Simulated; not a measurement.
**ScCu: strain energy, fitted**

ScCu, Pm-3m, a = 3.259 Å. The structure is a COD entry; whether it is the stable form wasn't checked. The program: PBE, PAW, 420 eV, Γ-centred 14×14×14 mesh on 2 atoms, Gaussian smearing 0.10 eV; no spin polarisation. Series: shear of c along a, cell held, atoms fixed by symmetry; x is the strain in per cent (engineering shear). y is the free energy over the unstrained cell, V0 = 17.302 Å³/atom. Symmetry makes y even in x.

```
x (%) y (meV/atom)
  0.0          0.00
  1.0          0.25
  2.0          1.03
  3.0          2.33
  4.0             ?
  6.0          9.48
```

Q: Fit y = c2 x² + c4 x⁴ to the other rows, turn c2 into a modulus, and predict the missing energy.

A: Least squares on the rows shown. y = 0.2571 x² + 0.0001719 x⁴. In eV per unit strain² c2 is 2.571; this is the shear stiffness (E = ½ C V0 γ²): 2 × 2.571 × 160.2 / (17.302) = 48 GPa. At x = 4.0 the fit asked for gives 4.16 meV/atom. The run gave 4.16 meV/atom, the same to the digits shown.

Time and hardware: 6 of the runs behind this (PBE single point; inputs of 2 atoms) took 3.5 to 42 s of wall time each (median 42 s), on one thread (processor not recorded). The program was a development build.
